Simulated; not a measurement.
GaP, 4 atoms in the cell. The structure is hexagonal, space group P6_3mc (No. 186). The conventional cell has a = 3.842 Å, b = 3.842 Å, c = 6.333 Å, α = 90.00°, β = 90.00°, γ = 120.00°. Ga (site symmetry 3m) has 4 P at 2.36 to 2.37 Å as nearest neighbours. P (site symmetry 3m) is surrounded by 4 Ga at 2.36 to 2.37 Å. Measurements of this composition are mostly on another form, of space group No. 216.

```yaml
Program: an electronic-structure code
Task: band structure
Functional: BLYP
Potentials_or_basis: built-in PAW
Cutoff: "420 eV (not typed: the program's choice for these potentials)"
k_mesh: 8 × 8 × 4
Occupations: fermi-dirac, width 0.05 eV
Spin: no spin polarisation
Path: "[[\"G\", \"M\", \"K\", \"G\", \"A\", \"L\", \"H\", \"A\"], [\"L\", \"M\"], [\"K\", \"H\"]]"
Points_for_each_segment_of_the_path: 14
```

Potentials or basis: built-in PAW.

The run is started by

```console
$ dft run input.yaml --threads 2 --pin off --max-ram 5632MiB --backend cpu --events-out ev --progress --plain --runs-dir out
```

Hardware: 2 threads of AMD EPYC (Zen 3) (shared host).

Question: How long does it take, and how much memory?

Answer: It took 18 s on 2 threads of AMD EPYC (Zen 3) (shared host), peak memory 0.46 GiB. Counts: scf iterations 7, plane waves 1581, k points 30, bands 28.
